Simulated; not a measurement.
# Ga3Se (P1): convergence with k mesh

Aim: find how far k mesh must go before the results for Ga3Se settle, at PBEsol. This setting moves, with any that are tied to it; all else stays.

Everything below comes from runs of the program. Logs are shortened: lines on timing, memory, paths and dates and some standing lists are left out, and cuts for length are marked.

### 1 The cell of the first run

The typed cell holds 4 atoms: a = 4.432 Å, b = 4.432 Å, c = 4.432 Å, α = 90.00°, β = 90.00°, γ = 90.00°.

The cell comes from a database or a generator and needn't be the stable form of this composition.

The cell isn't the ideal one: atoms moved at random, drawn with an rms of 0.05 Å.

### 2 With k mesh 2 × 2 × 2

The input, input.yaml:

```yaml
crystal:
  lattice:
    - [4.432465, 0.0, 0.0]
    - [0.0, 4.432465, 0.0]
    - [0.0, 0.0, 4.432465]
  atoms:
    - { symbol: Se, position: [0.000951, 0.002357, 0.002734] }
    - { symbol: Ga, position: [0.512288, 0.491497, -0.000398] }
    - { symbol: Ga, position: [0.506379, 0.001183, 0.497006] }
    - { symbol: Ga, position: [0.005023, 0.498488, 0.490964] }
hamiltonian:
  xc: pbesol
  pseudopotentials: { kind: paw }
kpoints:
  mp_grid: { grid: [2, 2, 2] }
scf:
  occupations: { method: gaussian, width: 0.05 }
output:
  forces: true
  stress: true
  eigenvalues: true
```

Potentials or basis: built-in PAW.

Command:

```console
dft run input.yaml --threads 2 --pin off --max-ram 5632MiB --backend cpu --events-out ev --progress --plain --runs-dir out
```

What it wrote:

```text
Warning: RAYON_NUM_THREADS=2 ignored (pool sized by the plan → 2); use --threads N
Engine: dft, aarch64-unknown-linux-gnu
Pseudopotentials: kind: paw
Pseudopotential: Se, paw, valence charge 16, recommended cutoff 420 eV (normal), Se.paw
Pseudopotential: Ga, paw, valence charge 13, recommended cutoff 420 eV (normal), Ga.paw
Functional definition: PBEsol
  exchange = pbesol_x
  correlation = pbesol_c
Crystal: 4 atoms, lattice volume = 87.084 Å³
Basis set: ecut = 420 eV, 1743 PW (Γ), exchange–correlation on 60×60×60 points (8 copies of the dense FFT grid, shifted against one another)
Bands: 33, of which v1, the nominal top of the filled ones, is band 28 counted from 1 (27 counted from 0)
Symmetry: 1 space group operations
Space group: P1 (ITA 1), of the structure as read, at distance tolerance 4.4e-5 Å
k-points: 8
Non-local potential: Se, projectors of the file, l = 0: 2, l = 1: 2, l = 2: 3, l = 3: 1
Non-local potential: Ga, projectors of the file, l = 0: 2, l = 1: 2, l = 2: 3, l = 3: 1
PAW form: soft (Blöchl's): semilocal exchange-correlation on the pseudo side does not see the compensation charge
PAW frozen core: Se, regenerated for the run's functional, and the local potential with it (the file was generated under x = pbe(κ = 0.804, μ = 0.2195149727645171), c = pbe(β = 0.06672455060314922))
PAW frozen core: Ga, regenerated for the run's functional, and the local potential with it (the file was generated under x = pbe(κ = 0.804, μ = 0.2195149727645171), c = pbe(β = 0.06672455060314922))
PAW one-centre angular grid: Se, 590 points (default); XC on 64 Gauss nodes
PAW one-centre angular grid: Ga, 590 points (default); XC on 64 Gauss nodes
Initial density: superposition of atomic densities (neutral atoms: chi_scale 0, normalization atom), corrected by the library's trained network
Initial wavefunctions: pseudopotential atomic-orbital guess
[... 16 lines left out ...]
Internal energy: -16652.681348 eV  (E = F + TS)
E sigma→0 (E₀):  -16652.687351 eV
Entropy (-TS):   -0.012006 eV (-3.001 meV/atom)
Fermi energy:    8.074077 eV
--- Per-component energies (eV) ---
  E_band       = -525.938522
  E_kinetic    = 460.341058
  E_local      = -7850.858230  (includes V_loc(G=0)·N_el)
  E_nonlocal   = 673.022546
  E_hartree    = 3724.853554
  E_xc         = -310.153320
  E_vxc        = -272.618668  (∫ρ·V_xc dr)
  E_paw        = -7698.386212  (= ΣΔE_a)
  E_vpaw       = -985.531991  (= ΣTr[D̂ρ^β])
  E_aug_tail   = -0.001005  (compensation charges beyond the density's cutoff)
  E_ewald      = -5655.097124
  E_core_change = 3.597384  (= ΣΔE_core)
  E_smearing   = -0.012006  (= −TS)
  E_closure    = 0.000000  (closes the sum)
  Σ components = -16652.693354   (vs F -16652.693354, Δ=0.00e0)
--- Forces (eV/Å), atoms counted from 1 ---
  atom   1  Se    -0.25529534     0.17668693     0.24450629
  atom   2  Ga     0.12077457    -0.11218124    -0.09356136
  atom   3  Ga     0.02847487    -0.06018123    -0.02797586
  atom   4  Ga     0.10603108    -0.00432361    -0.12294709
  max |Σ_I F_I| component: 2.20e-5 eV/Å
--- Stress (GPa, compression-positive) ---
        1.523490      -0.021990       0.041647
       -0.021990       1.193641      -0.001882
        0.041647      -0.001882       1.831230
  P = ⅓ Tr σ = 1.5161 GPa (15.161 kbar)
--- Band table (eV; the first three rows and the last of 8) ---
  k-point 0: bands = ["-38.6242", "-38.6231", "-38.6208", "-38.6190", "-38.6186", "-6.6348", "-6.6075", "-6.6030", "-6.6004", "-6.5025", "-6.4944", "-6.4316", "-6.4311", "-6.4269", "-6.4233", "-6.4176", "-6.3675", "-6.3620", "-6.3598", "-6.3485", "-4.5704", "0.9963", "4.9894", "5.0009", "5.0071", "5.5972", "5.6119", "10.1658", "10.1682", "10.1702", "12.8766", "12.8799", "12.8879"]
  k-point 1: bands = ["-38.6242", "-38.6231", "-38.6207", "-38.6189", "-38.6185", "-6.5910", "-6.5514", "-6.5059", "-6.4998", "-6.4942", "-6.4892", "-6.4876", "-6.4817", "-6.4525", "-6.4414", "-6.4251", "-6.4234", "-6.4177", "-6.3869", "-6.3598", "-4.1262", "-0.0640", "3.2009", "6.0754", "6.0828", "6.2419", "7.6791", "8.1268", "8.1299", "9.7223", "12.3985", "12.7522", "12.7596"]
  k-point 2: bands = ["-38.6242", "-38.6231", "-38.6208", "-38.6190", "-38.6185", "-6.5988", "-6.5589", "-6.5081", "-6.5032", "-6.4912", "-6.4817", "-6.4763", "-6.4746", "-6.4379", "-6.4324", "-6.4299", "-6.4272", "-6.4257", "-6.3945", "-6.3674", "-4.1245", "-0.0699", "3.2074", "6.0774", "6.0829", "6.2399", "7.6616", "8.1281", "8.1371", "9.7394", "12.3957", "12.7495", "12.7555"]
  k-point 7: bands = ["-38.6242", "-38.6231", "-38.6207", "-38.6189", "-38.6185", "-6.5936", "-6.5625", "-6.5621", "-6.5606", "-6.5158", "-6.5141", "-6.5129", "-6.4536", "-6.4506", "-6.4440", "-6.4064", "-6.3978", "-6.3650", "-6.3634", "-6.3598", "-3.4905", "3.2634", "3.3192", "3.3285", "3.8836", "3.8907", "3.9336", "4.7133", "12.7186", "12.7234", "12.7267", "16.7784", "16.7811"]
```

Run time: 1.1 s. Hardware: 2 threads of Arm Neoverse V1, shared host; peak memory 0.33 GiB.

What came out:

```
Free energy            : -16652.6934 eV
Pressure               : 1.5 GPa
Largest force          : 0.395 eV/Å
Band gap on the k mesh : none (metal or under the smearing width)
```

### 3 With k mesh 3 × 3 × 3

input.yaml: that of step 2 with these lines changed.

```diff
@@ -14,3 +14,3 @@
 kpoints:
-  mp_grid: { grid: [2, 2, 2] }
+  mp_grid: { grid: [3, 3, 3] }
 scf:
```

Potentials or basis: built-in PAW.

Command:

```console
dft run input.yaml --threads 2 --pin off --max-ram 5632MiB --backend cpu --events-out ev --progress --plain --runs-dir out
```

It took 2 s on 2 threads of Arm Neoverse V1, shared host; peak memory 0.32 GiB.

Results:

| Quantity | Value |
| --- | --- |
| Free energy | -16653.5408 eV |
| Pressure | -3.1 GPa |
| Largest force | 0.077 eV/Å |
| Band gap on the k mesh | none (metal or under the smearing width) |

### 4 With k mesh 4 × 4 × 4

input.yaml: that of step 3 with these lines changed.

```diff
@@ -14,3 +14,3 @@
 kpoints:
-  mp_grid: { grid: [3, 3, 3] }
+  mp_grid: { grid: [4, 4, 4] }
 scf:
```

Command:

```console
dft run input.yaml --threads 2 --pin off --max-ram 5632MiB --backend cpu --events-out ev --progress --plain --runs-dir out
```

Run time: 4.2 s. Hardware: 2 threads of Arm Neoverse V1, shared host; peak memory 0.35 GiB.

Results:

| Property | Result |
| --- | --- |
| Free energy | -16653.7833 eV |
| Pressure | -3.1 GPa |
| Largest force | 0.070 eV/Å |
| Band gap on the k mesh | none (metal or under the smearing width) |

### 5 With k mesh 5 × 5 × 5

input.yaml: that of step 4 with these lines changed.

```diff
@@ -14,3 +14,3 @@
 kpoints:
-  mp_grid: { grid: [4, 4, 4] }
+  mp_grid: { grid: [5, 5, 5] }
 scf:
```

Command:

```console
dft run input.yaml --threads 2 --pin off --max-ram 5632MiB --backend cpu --events-out ev --progress --plain --runs-dir out
```

It took 8.6 s on 2 threads of Arm Neoverse V1, shared host; peak memory 0.4 GiB.

What came out:

```yaml
Free_energy: -16653.7572 eV
Pressure: -3.3 GPa
Largest_force: 0.078 eV/Å
Band_gap_on_the_k_mesh: none (metal or under the smearing width)
```

### 6 With k mesh 6 × 6 × 6

input.yaml: that of step 5 with these lines changed.

```diff
@@ -14,3 +14,3 @@
 kpoints:
-  mp_grid: { grid: [5, 5, 5] }
+  mp_grid: { grid: [6, 6, 6] }
 scf:
```

Potentials or basis: built-in PAW.

Command:

```console
dft run input.yaml --threads 2 --pin off --max-ram 5632MiB --backend cpu --events-out ev --progress --plain --runs-dir out
```

Run time: 15 s. Hardware: 2 threads of Arm Neoverse V1, shared host; peak memory 0.48 GiB.

Results (log left out):

| Quantity | Value |
| --- | --- |
| Free energy | -16653.8419 eV |
| Pressure | -3.6 GPa |
| Largest force | 0.070 eV/Å |
| Band gap on the k mesh | none (metal or under the smearing width) |

### 7 With k mesh 7 × 7 × 7

input.yaml: that of step 6 with these lines changed.

```diff
@@ -14,3 +14,3 @@
 kpoints:
-  mp_grid: { grid: [6, 6, 6] }
+  mp_grid: { grid: [7, 7, 7] }
 scf:
```

Command:

```console
dft run input.yaml --threads 2 --pin off --max-ram 5632MiB --backend cpu --events-out ev --progress --plain --runs-dir out
```

Run time: 23 s. Hardware: 2 threads of Arm Neoverse V1, shared host; peak memory 0.59 GiB.

The run converged. Its results:

```
Free energy            : -16653.8273 eV
Pressure               : -3.5 GPa
Largest force          : 0.079 eV/Å
Band gap on the k mesh : none (metal or under the smearing width)
```

### 8 With k mesh 8 × 8 × 8

input.yaml: that of step 7 with these lines changed.

```diff
@@ -14,3 +14,3 @@
 kpoints:
-  mp_grid: { grid: [7, 7, 7] }
+  mp_grid: { grid: [8, 8, 8] }
 scf:
```

Command:

```console
dft run input.yaml --threads 2 --pin off --max-ram 5632MiB --backend cpu --events-out ev --progress --plain --runs-dir out
```

Run time: 36 s. Hardware: 2 threads of Arm Neoverse V1, shared host; peak memory 0.73 GiB.

Results (log left out):

```yaml
Free_energy: -16653.8382 eV
Pressure: -3.6 GPa
Largest_force: 0.072 eV/Å
Band_gap_on_the_k_mesh: none (metal or under the smearing width)
```

### 9 With k mesh 10 × 10 × 10

input.yaml: that of step 8 with these lines changed.

```diff
@@ -14,3 +14,3 @@
 kpoints:
-  mp_grid: { grid: [8, 8, 8] }
+  mp_grid: { grid: [10, 10, 10] }
 scf:
```

Potentials or basis: built-in PAW.

Command:

```console
dft run input.yaml --threads 2 --pin off --max-ram 5632MiB --backend cpu --events-out ev --progress --plain --runs-dir out
```

Run time: 64 s. Hardware: 2 threads of Arm Neoverse V1, shared host; peak memory 1.2 GiB.

Results (log left out):

```
Free energy            : -16653.8357 eV
Pressure               : -3.6 GPa
Largest force          : 0.071 eV/Å
Band gap on the k mesh : none (metal or under the smearing width)
```

### 10 The series at a glance

| k mesh | energy less the tightest run, at zero smearing (meV/atom) | pressure (GPa) | largest force (eV/Å) | SCF cycles | CPU time (s) | peak memory (GiB) |
| --- | --- | --- | --- | --- | --- | --- |
| 2 × 2 × 2 | 286.62 | 1.52 | 0.395 | 9 | 2 | 0.33 |
| 3 × 3 × 3 | 74.82 | -3.08 | 0.077 | 6 | 3.8 | 0.32 |
| 4 × 4 × 4 | 13.24 | -3.12 | 0.070 | 6 | 8.1 | 0.35 |
| 5 × 5 × 5 | 20.30 | -3.31 | 0.078 | 8 | 17 | 0.4 |
| 6 × 6 × 6 | -1.88 | -3.62 | 0.070 | 7 | 30 | 0.48 |
| 7 × 7 × 7 | 1.82 | -3.46 | 0.079 | 7 | 46 | 0.59 |
| 8 × 8 × 8 | -0.89 | -3.55 | 0.072 | 7 | 72 | 0.73 |
| 10 × 10 × 10 | 0.00 | -3.59 | 0.071 | 7 | 130 | 1.2 |

Against the tightest run, the energy stays within 1 meV/atom from 8 × 8 × 8 on; the pressure stays within 0.1 GPa from 8 × 8 × 8 on; the largest force stays within 0.005 eV/Å from 8 × 8 × 8 on. Meshes of other sizes hit other points, so gaps and Fermi surfaces needn't settle smoothly. The tightest run that finished is the yardstick and may itself not be fully converged.

Caveats: the PAW data sets come from PBE, with cores solved anew for the run's functional, which leaves a small shift of forces and pressure.
